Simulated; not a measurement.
## YSi$_{2}$: how the free axis answers a strain

YSi$_{2}$, P6/mmm, a = 4.062 Å, c = 3.902 Å. The structure is a COD entry; whether it is the stable form wasn't checked. The program: PBEsol, PAW, 420 eV, Γ-centred 12×12×14 mesh on 3 atoms, Gaussian smearing 0.10 eV; no spin polarisation. Series: biaxial strain in the a-b plane, c and atoms relaxed; x is the strain in per cent. y is the change of c in per cent of 3.902 Å.

| x (%) | y (%) |
| --- | --- |
| -3.0 | ? |
| -2.0 | 1.50 |
| -1.0 | 0.79 |
| 0.0 | 0.00 |
| 1.0 | -0.85 |
| 2.0 | -1.82 |
| 3.0 | -2.68 |

Task: Fit y = c1 x + c2 x² to the other rows, say what c1 measures, and predict the missing y.

Result: Least squares on the rows shown. y = −0.8169 x − 0.02960 x². With no stress along c, c1 = −2C13/C33 = -0.817. With a term in x³ added, the coefficient of x becomes -0.8496, 4 % more, which shows how far this figure hangs on the form. At x = -3.0 the fit asked for gives 2.18 %. The run gave 2.39 %, so the fit is 0.21 % too low, 4.1 % of the span of the series, against an rms of 0.04 % on the fitted rows. The row lies outside the fitted range. With a term in x³ added, a fit to the same known rows predicts 2.02 %, further off still.

Wall-clock times with 3 atoms in the input, where recorded: PBEsol single point, 5.1 s; PBEsol cell relaxation (6 runs), 21 to 29 s each. They ran on one thread of Arm Neoverse V2. The times give a sense of scale, and aren't a controlled comparison. The hosts were shared, and the program was a development build.
